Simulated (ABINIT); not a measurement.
ZnAg:

```
Ag Zn
1.0
     3.15600    0.00000    0.00000
     0.00000    3.15600    0.00000
     0.00000    0.00000    3.15600
Ag Zn
1 1
Direct
  0.00000 0.00000 0.00000
  0.50000 0.50000 0.50000
```

Base run:

```yaml
Program: ABINIT 10.8.3 (patched build)
Functional: LDA
Potentials_or_basis: PseudoDojo NC SR LDA v0.4.1 standard
Cutoff: 1088 eV
k_mesh: 12 × 12 × 12, shifted
Occupations: cold (ABINIT), width 0.2 eV
Spin: no spin polarisation
```

Its results: pressure -8.6 GPa.

Q: The run is repeated on the same cell with these changes: k mesh from 12 × 12 × 12, shifted to 6 × 6 × 6; occupations from cold (ABINIT), width 0.2 eV to fermi-dirac, width 0.05 eV. What comes out?

A: Pressure -8.0 GPa.

Run times: of two timed runs behind this (inputs of 2 atoms), the shorter needed 35 s of wall time and the longer 5.9 min, on one thread of Arm Neoverse V1. Of these: LDA single point, 35 s. The hosts were shared, so the times are rough.
